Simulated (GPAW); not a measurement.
# BeTe (F-43m) in GPAW: further runs

Aim: see how the results for BeTe move with the level of theory and the settings. Levels: PBEsol+D3(BJ), BLYP+D3(BJ), BLYP+D4. Tasks: relaxation of cell and atoms.

Program: GPAW 26.7.0. These are calculated values, not measurements. Logs are shortened: lines on timing, memory, paths and dates and some standing lists are left out, and cuts for length are marked. The log counts tension as positive stress, the text compression.

## (1) Starting point

The structure is cubic, space group F-43m (No. 216). The conventional cell has a = 5.540 Å, b = 5.540 Å, c = 5.540 Å, α = 90.00°, β = 90.00°, γ = 90.00°. Te (site symmetry -43m) has 4 Be at 2.40 Å as nearest neighbours. Around Be (site symmetry -43m) lie 4 Te at 2.40 Å.

## (2) Relaxation of cell and atoms, PBEsol+D3(BJ)

Contents of run.py:

```python
from ase.calculators.mixing import SumCalculator
from ase.filters import FrechetCellFilter
from ase.io import read, write
from ase.optimize import BFGS
from dftd3.ase import DFTD3
from gpaw import GPAW, PW, setup_paths

setup_paths.insert(0, '.')

atoms = read('POSCAR')

calc = GPAW(mode=PW(800),
            xc='PBEsol',
            kpts={'size': (8, 8, 8), 'gamma': True},
            occupations={'name': 'fermi-dirac', 'width': 0.05},
            nbands=11,
            convergence={'density': 1e-05, 'forces': 0.0001},
            maxiter=150,
            txt='gpaw.txt')
atoms.calc = SumCalculator([calc, DFTD3(method='pbesol', damping='d3bj')])
opt = BFGS(FrechetCellFilter(atoms), trajectory='relax.traj', logfile='-')
done = opt.run(fmax=0.05, steps=40)
calc.write('gs.gpw')
write('result.traj', atoms)
print('Converged:', done)
print('Cell:', atoms.cell.cellpar().round(4))
print('Volume:', round(atoms.get_volume(), 4))
print(atoms.get_scaled_positions().round(5))
```

Contents of POSCAR:

```
BeTe
1.0
    0.0000000000      2.7700000000      2.7700000000
    2.7700000000      0.0000000000      2.7700000000
    2.7700000000      2.7700000000      0.0000000000
Te Be
1 1
Direct
    0.7500000000      0.7500000000      0.7500000000
    0.0000000000      0.0000000000      0.0000000000
```

Potentials or basis: PAW data sets generated in the run's folder for this functional, pw.

Started as:

```sh
$ gpaw-setup -f PBEsol Be Te
$ OMP_NUM_THREADS=1 python run.py
```

gpaw.txt:

```text
__  _  _
 | _ |_)|_||  |
 |__||  | ||/\| - 26.7.0

Input parameters:
  mode=PW(ecut=800.0),
  convergence={'density': 1e-05, 'forces': 0.0001},
  kpts=MonkhorstPack(size=(8, 8, 8), gamma=True),
  maxiter=150,
  nbands=11,
  occupations=Occupations(name='fermi-dirac', width=0.05),
  xc=XC(name='PBEsol')

Diagonalizing LCAO Hamiltonian
Converting LCAO to pw mode

                    Te

       Be

Atoms  # Å, Bohr magnetons
|   | symbol |        x |        y |        z |    initial magnetic moments |
|---|--------|----------|----------|----------|-----------------------------|
| 0 |     Te | 4.155000 | 4.155000 | 4.155000 | ( 0.0000,  0.0000,  0.0000) |
| 1 |     Be | 0.000000 | 0.000000 | 0.000000 | ( 0.0000,  0.0000,  0.0000) |

Unit cell  # Å
| periodic |        x |        y |        z |  lengths |    angles |
|----------|----------|----------|----------|----------|-----------|
|      yes | 0.000000 | 2.770000 | 2.770000 | 3.917372 | 60.000000 |
|      yes | 2.770000 | 0.000000 | 2.770000 | 3.917372 | 60.000000 |
|      yes | 2.770000 | 2.770000 | 0.000000 | 3.917372 | 60.000000 |

Number of symmetries: 24
Symmetry operations  # r_c * U_cc + t_c -> r_c
|    | kind |            matrix            |
|----|------|------------------------------|
|  0 |  E   |  1, 0, 0,  0, 1, 0,  0, 0, 1 |
|  1 |  σ   |  1, 0, 0,  0, 0, 1,  0, 1, 0 |
|  2 |  σ   |  1, 0,-1,  0, 1,-1,  0, 0,-1 |
|  3 |  C3  |  1, 0,-1,  0, 0,-1,  0, 1,-1 |
|  4 |  C3  |  1,-1, 0,  0,-1, 1,  0,-1, 0 |
|  5 |  σ   |  1,-1, 0,  0,-1, 0,  0,-1, 1 |
|  6 |  σ   |  0, 1, 0,  1, 0, 0,  0, 0, 1 |
|  7 |  C3  |  0, 1, 0,  0, 0, 1,  1, 0, 0 |
|  8 |  C2  |  0, 1,-1,  1, 0,-1,  0, 0,-1 |
|  9 |  S4  |  0, 1,-1,  0, 0,-1,  1, 0,-1 |
| 10 |  C3  |  0, 0, 1,  1, 0, 0,  0, 1, 0 |
| 11 |  σ   |  0, 0, 1,  0, 1, 0,  1, 0, 0 |
| 12 |  S4  |  0, 0,-1,  1, 0,-1,  0, 1,-1 |
| 13 |  C3  |  0, 0,-1,  0, 1,-1,  1, 0,-1 |
| 14 |  S4  |  0,-1, 1,  1,-1, 0,  0,-1, 0 |
| 15 |  C2  |  0,-1, 1,  0,-1, 0,  1,-1, 0 |
| 16 |  C3  |  0,-1, 0,  1,-1, 0,  0,-1, 1 |
| 17 |  S4  |  0,-1, 0,  0,-1, 1,  1,-1, 0 |
| 18 |  S4  | -1, 1, 0, -1, 0, 1, -1, 0, 0 |
| 19 |  C3  | -1, 1, 0, -1, 0, 0, -1, 0, 1 |
| 20 |  C3  | -1, 0, 1, -1, 1, 0, -1, 0, 0 |
| 21 |  S4  | -1, 0, 1, -1, 0, 0, -1, 1, 0 |
| 22 |  σ   | -1, 0, 0, -1, 1, 0, -1, 0, 1 |
| 23 |  C2  | -1, 0, 0, -1, 0, 1, -1, 1, 0 |

BZ-sampling:
  Number of BZ points: 512
  Number of IBZ points: 29

  Monkhorst-Pack size: [8, 8, 8]
  Monkhorst-Pack shift: [0.0625, 0.0625, 0.0625]

K-points  # in reciprocal-cell coordinates
|     |                                coordinates |     weight |
|-----|--------------------------------------------|------------|
|   0 | (  0.00000000,   0.00000000,   0.00000000) | 0.00195312 |
|   1 | (  0.12500000,   0.12500000,   0.00000000) | 0.01171875 |
|   2 | (  0.12500000,   0.12500000,   0.12500000) | 0.01562500 |
|   3 | (  0.25000000,   0.12500000,   0.12500000) | 0.02343750 |
|   4 | (  0.25000000,   0.25000000,   0.00000000) | 0.01171875 |
|   5 | (  0.25000000,   0.25000000,   0.12500000) | 0.04687500 |
|   6 | (  0.25000000,   0.25000000,   0.25000000) | 0.01562500 |
|   7 | (  0.37500000,   0.25000000,  -0.37500000) | 0.04687500 |
|   8 | (  0.37500000,   0.25000000,   0.12500000) | 0.04687500 |
|   9 | (  0.37500000,   0.25000000,   0.25000000) | 0.04687500 |
| ... |                                            |            |
|  28 | (  0.50000000,   0.50000000,   0.50000000) | 0.00781250 |

Plane wave coefficients: 2204
Cutoff: 800.0 eV

Spin-components: 1 (collinear spins)
Bands:           11
Projectors:      10
Spin-degeneracy: 2
Datatype:        complex128

Parallelization:
  kpt:    1
  domain: 1
  band:   1

Density:
  Valence electrons: 8.0
  Components: 1
  Grid points: [27 27 27]
  Charge: 0.0  # |e|

Potential:
  Grid points: [27 27 27]

species:
  Te:
    name:    Tellurium
    Z:       52.0
    valence: 6
    core:    46
    charge:  0.0  # [|e|]
    compensation charges:
      type: gauss
      rc: 0.36  # [Å]
      lmax: 2
    cutoffs:
      filter: 2.09  # [Å]
      core: 3.17  # [Å]
    projectors
    | kind |    occ | energy [eV] | rcut [Å] |
    |------|--------|-------------|----------|
    |   5s |  2.000 |     -15.132 |    1.180 |
    |   5p |  4.000 |      -5.970 |    1.196 |
    |    s |        |      12.080 |    1.180 |
    |    p |        |      21.241 |    1.196 |
    |    d |        |       0.000 |    1.238 |

    Using partial waves for Te as LCAO basis

  Be:
    name:    Beryllium
    Z:       4.0
    valence: 2
    core:    2
    charge:  0.0  # [|e|]
    compensation charges:
      type: gauss
      rc: 0.25  # [Å]
      lmax: 2
    cutoffs:
      filter: 1.42  # [Å]
      core: 1.77  # [Å]
    projectors
    | kind |    occ | energy [eV] | rcut [Å] |
    |------|--------|-------------|----------|
    |   2s |  2.000 |      -5.543 |    0.794 |
    |   2p |  0.000 |      -1.968 |    0.794 |
    |    s |        |      21.668 |    0.794 |
    |    p |        |      25.243 |    0.794 |
    |    d |        |       0.000 |    0.794 |

    Using partial waves for Be as LCAO basis

Reference energy: -185107.435115  # eV

eigensolver:
  PPCG
  Converge bands: occupied
  niter=2

density mixing:
  MSR1-Mixer
  Pratt-step length: 0.05
  Maximum mixing coefficient: 0.75
  Old densities: 10
  SVD Regularization: 0.005
  Good broyden scale: 1.0
  Trust region scale: 1.0
  Backstep threshold: 4.0
  History deletion threshold: 6.0
  Fourier metric: weight=20.0, sigma=0.015

occupation numbers:
  Fermi-Dirac:
    width: 0.0500  # eV

poisson solver:
  ecut: 6400.0  # eV

xc functional:
  name: PBEsol with 2 nearest neighbor stencil

convergence criteria:
- Maximum integral of absolute [dens]ity change: 1e-05 electrons / valence electron
- Maximum change in the atomic [forces] across last 2 cycles: 0.0001 eV/Ang OR
Maximum error relative to the maximum force is below inf
- Maximum [total energy] change in last 3 cyles: 0.0005 eV / valence electron
- Maximum integral of absolute [eigenst]ate change: 4e-08 eV^2 / valence electron
maximum number of iterations: 150

SCF iterations
|iter     | |      energy | eigst |  dens |force |
|---------|-|-------------|-------|-------|------|
|iter:   1| |   -8.420824 | -0.14 |       |      |
|iter:   2| |   -8.400197 | -2.08 | -0.91 |      |
|iter:   3| |   -8.268928 | -2.21 | -0.95 |      |
|iter:   4| |   -8.267086 | -3.17 | -1.57 |      |
|iter:   5| |   -8.267422c| -4.43 | -2.13 |      |
|iter:   6| |   -8.267458c| -5.54 | -2.70 |      |
|iter:   7| |   -8.267459c| -7.06 | -3.73 |      |
|iter:   8| |   -8.267459c| -7.87c| -4.18 |      |
|iter:   9| |   -8.267459c| -8.69c| -5.29c|      |
|iter:  10| |   -8.267459c| -9.52c| -5.78c|-16.23c|

Converged in 10 steps
Energy contributions relative to reference atoms: (reference = -185107.435115)

Energy contributions:
  Kinetic:          17.617149
  Coulomb:         -15.896084
  Zero:              0.161350
  External:          0.000000
  Xc:              -10.149875
  Entropy:          -0.000000
  Spinorbit:         0.000000
  ----------------------------
  Free energy:      -8.267459
  Extrapolated:     -8.267459

dipole moment: (-0.440963, -0.440963, -0.440963)  # |e|*Ang

Fermi level: 6.317
Eigenvalues  # (at kpt = [0.000, 0.000, 0.000])
| band index |      eig [eV] | occ [0-2] |
|------------|---------------|-----------|
|          0 |        -7.197 |     2.000 |
|          1 |         5.450 |     2.000 |
|          2 |         5.450 |     2.000 |
|          3 |         5.450 |     2.000 |
|          4 |         9.032 |     0.000 |
|          5 |         9.032 |     0.000 |
|          6 |         9.032 |     0.000 |
|          7 |         9.549 |     0.000 |
|          8 |        13.735 |     0.000 |
|          9 |        16.000 |     0.000 |
|         10 |        16.363 |     0.000 |

Gap: 1.747 eV
Transition (v -> c):
  (s=0, k=0, n=3, [0.00, 0.00, 0.00]) -> (s=0, k=24, n=4, [0.50, 0.50, 0.00])
Direct/indirect transitions are different
Direct gap: 3.582 eV
Transition at: (s=0, k=0, n=3, [0.00, 0.00, 0.00])

Stress tensor  # eV/Ang^3
|         x |         y |         z |
|-----------|-----------|-----------|
| -0.013232 |  0.000000 |  0.000000 |
|  0.000000 | -0.013232 |  0.000000 |
|  0.000000 |  0.000000 | -0.013232 |

Forces  # eV/Ang
|       x |       y |        z |
|---------|---------|----------|
| 0.00000 | 0.00000 | -0.00000 |  # Te   0
| 0.00000 | 0.00000 |  0.00000 |  # Be   1

# Writing to gs.gpw (mode='')
```

Wall time 36 s (1 thread of AMD EPYC, shared host); peak memory 0.17 GiB.

What came out:

| Quantity | Value |
| --- | --- |
| Free energy | -8.9025 eV |
| Pressure after relaxing | -0.3 GPa |
| Band gap on the k mesh | 1.75 eV, indirect (least direct gap 3.58 eV) |
| Dispersion energy per atom | -0.318 eV |

Final structure:
```
CELL_PARAMETERS angstrom
0.00000 2.77000 2.77000
2.77000 0.00000 2.77000
2.77000 2.77000 0.00000
ATOMIC_POSITIONS crystal
Te 0.75000 0.75000 0.75000
Be 0.00000 0.00000 0.00000
```

Levels at points of the mesh, in eV from the valence-band top:
| k point | band 1 | band 2 | band 3 | band 4 | band 5 | band 6 | band 7 |
| --- | --- | --- | --- | --- | --- | --- | --- |
| (0.00, 0.00, 0.00) | -12.65 | 0.00 | 0.00 | 0.00 | 3.58 | 3.58 | 3.58 |
| (0.50, 0.50, 0.00) | -10.63 | -5.39 | -2.84 | -2.84 | 1.75 | 2.56 | 10.08 |
| (0.50, 0.50, 0.50) | -11.17 | -5.89 | -1.22 | -1.22 | 3.18 | 4.57 | 4.57 |

Caveat: the relaxation stopped at its first step, so nothing moved; the real-space grid changes only in steps as the cell moves; spin-orbit coupling is left out, which moves the levels of the heavy elements. A k mesh can miss the band edges.

## (3) Relaxation of cell and atoms, BLYP+D3(BJ)

Edit run.py of step 2 so:

```diff
@@ -9,6 +9,6 @@
 
-atoms = read('POSCAR')
+atoms = read('BeTe.xyz')
 
 calc = GPAW(mode=PW(800),
-            xc='PBEsol',
+            xc='BLYP',
             kpts={'size': (8, 8, 8), 'gamma': True},
@@ -17,7 +17,8 @@
             convergence={'density': 1e-05, 'forces': 0.0001},
+            eigensolver='davidson',
             maxiter=150,
             txt='gpaw.txt')
-atoms.calc = SumCalculator([calc, DFTD3(method='pbesol', damping='d3bj')])
+atoms.calc = SumCalculator([calc, DFTD3(method='blyp', damping='d3bj')])
 opt = BFGS(FrechetCellFilter(atoms), trajectory='relax.traj', logfile='-')
-done = opt.run(fmax=0.05, steps=40)
+done = opt.run(fmax=0.02, steps=100)
 calc.write('gs.gpw')
```

Contents of BeTe.xyz:

```xyz
2
Lattice="0.0000000000 2.7700000000 2.7700000000 2.7700000000 0.0000000000 2.7700000000 2.7700000000 2.7700000000 0.0000000000" Properties=species:S:1:pos:R:3 pbc="T T T"
Te     4.1550000000      4.1550000000      4.1550000000
Be     0.0000000000      0.0000000000      0.0000000000
```

Potentials or basis: PAW data sets generated in the run's folder for this functional, pw.

Started as:

```sh
$ gpaw-setup -f BLYP Be Te
$ OMP_NUM_THREADS=1 python run.py
```

It took 80 s on 1 thread of AMD EPYC, shared host; peak memory 0.2 GiB.

It converged, with:

| Property | Result |
| --- | --- |
| Free energy | -8.0761 eV |
| Relaxed volume | 21.40 Å³/atom |
| Relaxed cell | a = 3.926 Å, b = 3.926 Å, c = 3.926 Å, α = 60.00°, β = 60.00°, γ = 60.00° |
| Space group after relaxing (to 0.05 Å) | F-43m (No. 216) |
| Energy gained by relaxing | 0.2 meV/atom |
| Ionic steps | 3 |
| Pressure after relaxing | 0.0 GPa |
| Band gap on the k mesh | 2.16 eV, indirect (least direct gap 3.72 eV) |
| Dispersion energy per atom | -0.797 eV |

The path:
```
step  energy change (eV)  largest force (eV/Å)  pressure (GPa)  volume (Å³)
   1              0.0000                0.0000            0.43        42.51
   2             -0.0001                0.0000            0.35        42.56
   3             -0.0004                0.0000            0.00        42.79
```

Final structure:
```yaml
crystal:
  lattice:
    - [0.00000, 2.77615, 2.77615]
    - [2.77615, 0.00000, 2.77615]
    - [2.77615, 2.77615, 0.00000]
  atoms:
    - { symbol: Te, position: [0.75000, 0.75000, 0.75000] }
    - { symbol: Be, position: [0.00000, 0.00000, 0.00000] }
```

Levels at points of the mesh, in eV from the valence-band top:
| k point | band 1 | band 2 | band 3 | band 4 | band 5 | band 6 | band 7 |
| --- | --- | --- | --- | --- | --- | --- | --- |
| (0.00, 0.00, 0.00) | -12.52 | 0.00 | 0.00 | 0.00 | 3.72 | 3.72 | 3.72 |
| (0.50, 0.50, 0.00) | -10.60 | -5.23 | -2.74 | -2.74 | 2.16 | 2.83 | 10.05 |
| (0.50, 0.50, 0.50) | -11.12 | -5.67 | -1.18 | -1.18 | 3.37 | 4.76 | 4.76 |

Caveat: the real-space grid changes only in steps as the cell moves; spin-orbit coupling is left out, which moves the levels of the heavy elements. A k mesh can miss the band edges.

(Continued in part 2 of 2.)
